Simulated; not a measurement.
**Reading a calculation: LuCuS₂**

Computed with an electronic-structure code (plane waves, PAW, 420 eV cutoff): PBE, scalar-relativistic, no spin polarisation, 10×10×6 k-mesh, Gaussian smearing of 0.05 eV. The datasets are the program's generated set soft_2.

The chain of runs began from a structure of the Materials Project database, expanded in volume; all values here are this work's own. Such entries can be computed or ordered models and not known phases.

The relaxed structure (symmetry read at 0.01 Å). Symmetry: P3m1, No. 156, trigonal system. Conventional cell: a = 3.864 Å, b = 3.864 Å, c = 6.099 Å, α = 90.00°, β = 90.00°, γ = 120.00°. Cu (site symmetry 3m) is surrounded by 4 S at 2.30 to 2.36 Å. Lu (site symmetry 3m) is surrounded by 6 S at 2.63 to 2.76 Å. S (site symmetry 3m) is surrounded by 1 Cu at 2.30 Å and 3 Lu at 2.63 Å. Around S (site symmetry 3m) lie 3 Cu at 2.36 Å. (Shells end 15 % past the nearest neighbour.)

Results at this level of theory:

| Item | Value |
| --- | --- |
| Volume | 19.72 Å³/atom |
| Band gap | 1.39 eV |
| Smallest direct gap | 1.74 eV |
| Bader charges | Cu 0.46; Lu 1.87; S -1.19, -1.14 e |
| f electrons (orthogonalised atomic orbitals) | Lu 13.99 |
| Formation energy from the elements (0 K, uncorrected) | -1.34 eV/atom |
| Bulk modulus (Birch–Murnaghan) | 77 GPa |
| Pressure derivative B0′ | 4.7 |

Formal charges Cu⁺, Lu³⁺, S²⁻ balance and leave closed shells on every ion, so a band insulator is expected, and the gap is 1.39 eV.

It is indirect: 1.39 eV, against 1.74 eV for the smallest direct gap. Within 0.6 eV of the edges the projected states are 48 % S 3p at the top of the valence band and 68 % Lu 5d at the bottom of the conduction band. The valence edge mixes several shells, so no single label fits the gap.

Shannon's ionic radii give a check on the bond lengths: Cu⁺ with 4 neighbours 0.60 Å + S²⁻ 1.84 Å (six-fold value) = 2.44 Å against a computed mean of 2.34 Å; Lu³⁺ with 6 neighbours 0.86 Å + S²⁻ 1.84 Å (six-fold value) = 2.70 Å against a computed mean of 2.70 Å. The largest miss is -4 %; bonds shorter than the sum are usual where the bond is partly covalent, as with large, soft anions.

**Question.** How ionic is it?

**Answer.** Bader charges against formal ones: Cu +0.46 (+1), Lu +1.87 (+3), S −1.17 (−2). The cations give up 58 % of the formal charge; Bader charges stay under formal ones because the anions' density reaches into the cations' basins, the more so the higher the formal charge and the softer the anion.

**Question.** How stiff is it, in energy terms?

**Answer.** B0·V0 = 77.4 GPa × 19.71 Å³ = 9.53 eV/atom sets the scale: near the minimum ΔE ≈ ½ B0 V0 x², with x = V/V0 − 1, and a pressure of 0.8 GPa squeezes the volume by about 1 %. At the ends of the curve: x = −5.5 % predicts 14.4 meV/atom and the run gives 16.0; x = +10.0 % predicts 47.7 meV/atom and the run gives 39.8. Compression costs more and expansion less than the parabola says, since the crystal stiffens as it shrinks; B0′ measures that.

Kohn–Sham gaps of semilocal functionals lie under measured ones, often by a third or more. Scalar-relativistic only: spin–orbit splittings of the heavy atoms' levels are missing.

Wall times with 4 atoms in the input, where recorded: PBE fixed-volume relaxation (7 runs), 77 s to 1.9 min each; PBE single point, 2.3 min. They ran on 2 threads of Arm Neoverse N1. Launch command: `dft run input.yaml --threads 2 --pin off --max-ram 2662MiB --backend cpu --events-out ev --progress --plain --runs-dir out`. Each time covers all that its run computed. The hosts were shared with other jobs. The program was a development build.
